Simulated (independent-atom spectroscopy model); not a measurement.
**Neutron scattering length density of LiScW₂O₈**

Material: LiScW₂O₈, density 6.391 g/cm³ (from a DFT-relaxed cell). Computed from tabulated neutron scattering lengths and cross sections; absorption goes as the wavelength, and magnetic scattering is left out.

Input settings:

```yaml
task: "neutron"
elements: ["Li", "Sc", "W", "O"]
counts: [1, 1, 2, 8]
density: 6.391   # g/cm^3
wavelength: 4.0   # A
hydrogen: "none present"
```

Wavelength 4 Å.

* Scattering length density: 4.65 × 10⁻⁶ Å⁻²
* Critical q: 0.0153 Å⁻¹
* Absorption coefficient: 2.10 cm⁻¹
* Incoherent coefficient: 0.0610 cm⁻¹
* N × coherent cross section (no crystal structure): 0.416 cm⁻¹
* 1/e length, absorption and incoherent: 4.62 mm
* X-ray scattering length density at Cu Kα (rₑNΣf₁, Henke): 44.9 × 10⁻⁶ Å⁻²
